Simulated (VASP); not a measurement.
# LiBr (P6_3mc) in VASP: further runs

Runs on LiBr. Level: PBE+D3(BJ). Tasks: single point, relaxation of cell and atoms.

Everything below comes from runs of VASP 6.6.1. Logs are shortened: lines on timing, memory, paths and dates and some standing lists are left out, and cuts for length are marked.

### Step 1. Starting point

The structure is hexagonal, space group P6_3mc (No. 186). The conventional cell has a = 4.093 Å, b = 4.093 Å, c = 6.595 Å, α = 90.00°, β = 90.00°, γ = 120.00°. Around Li (site symmetry 3m) lie 4 Br at 2.49 to 2.50 Å. Br (site symmetry 3m) has 4 Li at 2.49 to 2.50 Å as nearest neighbours.

The cell comes from a database or a generator and needn't be the stable form of this composition.

### Step 2. Single point, PBE+D3(BJ)

Contents of INCAR:

```
PREC     = Accurate       # precision mode
ENCUT    = 520            # plane-wave cutoff, eV
EDIFF    = 1E-6           # SCF threshold, eV
ISMEAR   = 0              # smearing method
SIGMA    = 0.02           # smearing width, eV
LREAL    = False          # projectors in reciprocal space
LASPH    = True           # aspherical terms in the spheres
NELM     = 100            # most SCF steps
ALGO     = Fast           # electronic algorithm
ISIF     = 2              # what is computed and relaxed
LWAVE    = False          # write WAVECAR
LCHARG   = False          # write CHGCAR
GGA      = PE             # functional
IVDW     = 12             # dispersion correction
NBANDS   = 18             # bands
```

Contents of KPOINTS:

```
Automatic mesh
0
Gamma
  6 6 4
```

Contents of POSCAR:

```
LiBr
1.0
    4.0926553409      0.0000000000      0.0000000000
   -2.0463276704      3.5443434941      0.0000000000
    0.0000000000      0.0000000000      6.5948579255
Li Br
2 2
Direct
    0.6666666667      0.3333333333      0.8770172715
    0.3333333333      0.6666666667      0.3770172715
    0.6666666667      0.3333333333      0.4979807135
    0.3333333333      0.6666666667      0.9979807135
```

Potentials or basis: VASP PAW PBE potentials, release 64 (Li_sv, Br).

The run is started by

```bash
cat potpaw_PBE.64/Li_sv/POTCAR potpaw_PBE.64/Br/POTCAR > POTCAR
mpirun -np 1 vasp_std > vasp.out
```

OUTCAR:

```text
PREC = Accurate
   ENCUT = 520
   EDIFF = 1E-6
   ISMEAR = 0
   LREAL = False
   LASPH = True
   NELM = 100
   ISIF = 2
   GGA = PE
   IVDW = 12
 IVDW          = 12

 ion  position               nearest neighbor table
   1  0.667  0.333  0.877-   4 2.49   4 2.49   4 2.49   3 2.50
   2  0.333  0.667  0.377-   3 2.49   3 2.49   3 2.49   4 2.50
   3  0.667  0.333  0.498-   2 2.49   2 2.49   2 2.49   1 2.50
   4  0.333  0.667  0.998-   1 2.49   1 2.49   1 2.49   2 2.50

  LATTYP: Found a hexagonal cell.
 ALAT       =     4.0926553409
 C/A-ratio  =     1.6113885427

  Lattice vectors:

 A1 = (   4.0926553409,   0.0000000000,   0.0000000000)
 A2 = (  -2.0463276704,   3.5443434941,   0.0000000000)
 A3 = (   0.0000000000,   0.0000000000,   6.5948579255)

Analysis of symmetry for initial positions (statically):
=====================================================================
 Subroutine PRICEL returns:
 Original cell was already a primitive cell.

 Routine SETGRP: Setting up the symmetry group for a
 hexagonal supercell.

 Subroutine GETGRP returns: Found 12 space group operations
 (whereof  6 operations were pure point group operations)
 out of a pool of 24 trial point group operations.

The static configuration has the point symmetry C_3v.
 The point group associated with its full space group is C_6v.

Analysis of symmetry for dynamics (positions and initial velocities):
=====================================================================
 Subroutine PRICEL returns:
 Original cell was already a primitive cell.

 Routine SETGRP: Setting up the symmetry group for a
 hexagonal supercell.

 Subroutine GETGRP returns: Found 12 space group operations
 (whereof  6 operations were pure point group operations)
 out of a pool of 24 trial point group operations.

The dynamic configuration has the point symmetry C_3v.
 The point group associated with its full space group is C_6v.

 Subroutine INISYM returns: Found 12 space group operations
 (whereof  6 operations are pure point group operations),
 and found     1 'primitive' translations

----------------------------------------------------------------------------------------

                                     Primitive cell

  volume of cell :      95.6635

[... 87 lines left out ...]
   NELM   =    100;   NELMIN=  2; NELMDL= -5     # of ELM steps
   EDIFF  = 0.1E-05   stopping-criterion for ELM
   LREAL  =      F    real-space projection
   EDIFFG = 0.1E-04   stopping-criterion for IOM
   NSW    =      0    number of steps for IOM
   IBRION =     -1    ionic relax: 0-MD 1-quasi-New 2-CG
   NFREE  =      0    steps in history (QN), initial steepest desc. (CG)
   ISIF   =      2    stress and relaxation
   ISYM   =      2    0-nonsym 1-usesym 2-fastsym
   POTIM  = 0.5000    time-step for ionic-motion
   TEBEG  =    0.0;   TEEND  =   0.0 temperature during run
   PSTRESS=    0.0 pullay stress
   NELECT =      20.0000    total number of electrons
   NUPDOWN=      -1.0000    fix difference up-down
   EMIN   =  10.00;   EMAX   =-10.00  energy-range for DOS
   EFERMI =   0.00;   METHOD = LEGACY
   ISMEAR =     0;   SIGMA  =   0.02  broadening in eV -4-tet -1-fermi 0-gaus
   EFERMI_NEDOS =   21; number of points for ismear=-14 and -15
   IALGO  =     68    algorithm
   IMIX   =      4    mixing-type and parameters
     AMIX     =   0.40;   BMIX     =  1.00
     AMIX_MAG =   1.60;   BMIX_MAG =  1.00
  volume/ion in A,a.u.               =      23.92       161.39
  Fermi-wavevector in a.u.,A,eV,Ry     =   0.971634  1.836122 12.844887  0.944073
  Thomas-Fermi vector in A             =   2.101867
   LORBIT       =      0    0 simple, 1 ext, 2 COOP (PROOUT), +10 PAW based schemes
   GGA     = PE    functional components
   LHFCALC =     F    Hartree Fock is set to
   AEXX    =    0.0000 exact exchange contribution
   IVDW    =    12    specifies the selected vdW correction
   LEPSILON=     F    determine dielectric tensor
   LRPA    =     F    only Hartree local field effects (RPA)
 non-spin polarized calculation
 RMM-DIIS sequential band-by-band and
 Gauss-broadening in eV      SIGMA  =   0.02
  energy-cutoff  :      520.00
  volume of cell :       95.66
 maximum number of plane-waves:      2604
   NGX = 15   NGY = 15   NGZ = 25

 number of electron      19.9999994 magnetization

 Free energy of the ion-electron system (eV)
  ---------------------------------------------------
  ext. energy  EPLUGINS =         0.00000000
  ---------------------------------------------------
  free energy    TOTEN  =       -13.36965277 eV

  energy without entropy =      -13.36965277  energy(sigma->0) =      -13.36965277

 E-fermi :  -0.8493     XC(G=0):  -7.6544

 val. band max:       -0.9602617951   @ k =   0.0000   0.0000   0.0000
 cond. band min:       4.1449240313   @ k =   0.0000   0.0000   0.0000
 fundamental gap:      5.1051858264
 Fermi energy:        -0.8492598598

 k-point     1 :       0.0000    0.0000    0.0000
  band No.  band energies     occupation
      1     -44.6032      2.00000
      2     -44.6024      2.00000
      3     -13.9439      2.00000
      4     -13.6497      2.00000
      5      -3.2546      2.00000
      6      -1.3876      2.00000
[... 418 lines left out ...]
      5      -2.6908      2.00000
      6      -2.6908      2.00000
[... 10 lines left out ...]
     17      10.1573      0.00000
     18      10.1641      0.00000

------------------------ aborting loop because EDIFF is reached ----------------------------------------

 Edisp (eV)   -0.81695

 E8    (eV) :    -0.3304

  FORCE on cell =-STRESS in cart. coord.  units (eV):
  Direction    XX          YY          ZZ          XY          YZ          ZX
  --------------------------------------------------------------------------------------
  -------------------------------------------------------------------------------------
  Total      -0.00756    -0.00756    -0.01304    -0.00000    -0.00000     0.00000
  in kB      -0.12659    -0.12659    -0.21847    -0.00000    -0.00000     0.00000
  external pressure =       -0.16 kB  Pullay stress =        0.00 kB

 VOLUME and BASIS-vectors are now :
 -----------------------------------------------------------------------------
  energy-cutoff  :      520.00
  volume of cell :       95.66
      direct lattice vectors                 reciprocal lattice vectors
     4.092655341  0.000000000  0.000000000     0.244340145  0.141069849  0.000000000
    -2.046327670  3.544343494  0.000000000     0.000000000  0.282139697  0.000000000
     0.000000000  0.000000000  6.594857926     0.000000000  0.000000000  0.151633289

 POSITION                                       TOTAL-FORCE (eV/Angst)
 -----------------------------------------------------------------------------------
      2.04633      1.18145      5.78380         0.000000      0.000000      0.000830
     -0.00000      2.36290      2.48638        -0.000000     -0.000000      0.000830
      2.04633      1.18145      3.28411        -0.000000      0.000000     -0.000830
     -0.00000      2.36290      6.58154        -0.000000      0.000000     -0.000830
 -----------------------------------------------------------------------------------
    total drift:                               -0.000000     -0.000001      0.000226

  FREE ENERGIE OF THE ION-ELECTRON SYSTEM (eV)
  ---------------------------------------------------
  free  energy   TOTEN  =       -14.1866043546 eV

  energy  without entropy=      -14.1866043546  energy(sigma->0) =      -14.18660435
```

OSZICAR:

```text
N       E                     dE             d eps       ncg     rms          rms(c)
DAV:   1     0.125691947974E+03    0.12569E+03   -0.84944E+03   756   0.104E+03
DAV:   2     0.173477346748E+01   -0.12396E+03   -0.11970E+03   934   0.225E+02
[... 11 lines left out ...]
RMM:  14    -0.133696539159E+02   -0.69906E-05   -0.68861E-05  1156   0.402E-02    0.144E-02
RMM:  15    -0.133696484765E+02    0.54394E-05   -0.27578E-05  1164   0.291E-02    0.600E-03
RMM:  16    -0.133696496850E+02   -0.12085E-05   -0.13027E-05  1106   0.195E-02    0.541E-03
RMM:  17    -0.133696509446E+02   -0.12596E-05   -0.56600E-06  1011   0.133E-02    0.549E-03
RMM:  18    -0.133696520446E+02   -0.11000E-05   -0.30340E-06   992   0.102E-02    0.459E-03
RMM:  19    -0.133696527657E+02   -0.72109E-06   -0.25202E-06  1035   0.896E-03
   1 F= -.14186604E+02 E0= -.14186604E+02  d E =-.328300E-17
```

stdout:

```text
POSCAR found type information on POSCAR LiBr
 POSCAR found :  2 types and       4 ions
 scaLAPACK will be used
 LDA part: xc-table for (Slater+PW92), standard interpolation
 POSCAR, INCAR and KPOINTS ok, starting setup
 FFT: planning ... GRIDC
 FFT: planning ... GRID_SOFT
 FFT: planning ... GRID
 WAVECAR not read
 entering main loop
```

Wall time 62 s (1 thread of Intel Xeon Platinum 8488C (Sapphire Rapids), shared host); peak memory 0.21 GiB.

Results:

```yaml
Free_energy: -14.1866 eV
Band_gap_on_the_k_mesh: 5.11 eV, direct
Dispersion_energy_per_atom: -0.204 eV
```

Levels at points of the mesh, in eV from the valence-band top:
| k point | band 6 | band 7 | band 8 | band 9 | band 10 | band 11 | band 12 | band 13 | band 14 | band 15 |
| --- | --- | --- | --- | --- | --- | --- | --- | --- | --- | --- |
| (0.00, 0.00, 0.00) | -0.43 | -0.43 | -0.05 | -0.05 | 0.00 | 5.11 | 7.03 | 8.68 | 8.68 | 9.10 |
| (0.50, 0.00, 0.00) | -1.60 | -1.33 | -1.02 | -0.68 | -0.38 | 6.87 | 6.92 | 7.93 | 9.03 | 9.93 |
| (0.00, 0.00, 0.50) | -1.31 | -0.25 | -0.25 | -0.25 | -0.25 | 6.43 | 6.43 | 8.92 | 8.92 | 8.92 |
| (0.50, 0.00, 0.50) | -2.08 | -0.72 | -0.72 | -0.68 | -0.68 | 6.36 | 6.36 | 8.65 | 8.65 | 10.53 |

Caveat: the cutoff is under 1.25 times the usual one of these potentials, so pressure, stress and relaxed cells hold a basis-set (Pulay) error. A k mesh can miss the band edges.

### Step 3. Relaxation of cell and atoms, PBE+D3(BJ)

This run uses another cell than the first one, of 24.84 Å³/atom, 1.038 times its volume.

Contents of INCAR:

```
SYSTEM = LiBr
ALGO = Normal
EDIFF = 1E-6
EDIFFG = -0.02
ENCUT = 600
GGA = PE
IBRION = 2
ISIF = 3
ISMEAR = 0
IVDW = 12
LASPH = .True.
LCHARG = .False.
LREAL = .False.
LWAVE = .False.
NELM = 100
NSW = 70
PREC = Accurate
SIGMA = 0.02
```

Contents of KPOINTS:

```
k-points
0
Gamma
  6 6 4
  0 0 0
```

Contents of POSCAR:

```
LiBr
1.0
    4.1398711200      0.0000000000      0.0000000000
   -2.0699355600      3.5852334500      0.0000000000
    0.0000000000      0.0000000000      6.6932916600
Li Br
2 2
Direct
    0.6666666900      0.3333333400      0.8768752200
    0.3333333400      0.6666666900      0.3768752500
    0.6666666900      0.3333333400      0.4981227500
    0.3333333400      0.6666666900      0.9981227500
```

Potentials or basis: VASP PAW PBE potentials, release 64 (Li_sv, Br).

The run is started by

```bash
cat potpaw_PBE.64/Li_sv/POTCAR potpaw_PBE.64/Br/POTCAR > POTCAR
mpirun -np 1 vasp_std > vasp.out
```

Wall time 78 s (1 thread of Intel Xeon Platinum 8488C (Sapphire Rapids), shared host); peak memory 0.27 GiB.

The run converged. Its results:

```yaml
Free_energy: -14.1874 eV
Relaxed_volume: 23.90 Å³/atom
Relaxed_cell: a = 4.089 Å, b = 4.089 Å, c = 6.601 Å, α = 90.00°, β = 90.00°, γ = 120.00°
Space_group_after_relaxing_to_0.05_Å: P6_3mc (No. 186)
Energy_gained_by_relaxing: 2.6 meV/atom
Ionic_steps: 3
Pressure_after_relaxing: 0.0 GPa
Band_gap_on_the_k_mesh: 5.11 eV, direct
Dispersion_energy_per_atom: -0.204 eV
```

The path:
| step | energy change (eV) | largest force (eV/Å) | pressure (GPa) | volume (Å³) |
| --- | --- | --- | --- | --- |
| 1 | 0.0000 | 0.0046 | -0.84 | 99.34 |
| 2 | -0.0076 | 0.0021 | -0.45 | 97.49 |
| 3 | -0.0105 | 0.0010 | -0.03 | 95.59 |

Final structure:
```xyz
4
Lattice="4.0893 0.0000 0.0000 -2.0447 3.5414 0.0000 0.0000 0.0000 6.6006" Properties=species:S:1:pos:R:3 pbc="T T T"
Li    2.0447    1.1805    5.7875
Li    0.0000    2.3610    2.4872
Br    2.0447    1.1805    3.2884
Br    0.0000    2.3610    6.5887
```

Levels at points of the mesh, in eV from the valence-band top:
| k point | band 8 | band 9 | band 10 | band 11 | band 12 | band 13 |
| --- | --- | --- | --- | --- | --- | --- |
| (0.00, 0.00, 0.00) | -0.05 | -0.05 | 0.00 | 5.11 | 7.04 | 8.69 |
| (0.50, 0.00, 0.00) | -1.01 | -0.68 | -0.38 | 6.87 | 6.92 | 7.94 |
| (0.00, 0.00, 0.50) | -0.24 | -0.24 | -0.24 | 6.44 | 6.44 | 8.94 |
| (0.50, 0.00, 0.50) | -0.72 | -0.68 | -0.68 | 6.37 | 6.37 | 8.66 |

Caveat: the cutoff is under 1.25 times the usual one of these potentials, so pressure, stress and relaxed cells hold a basis-set (Pulay) error.
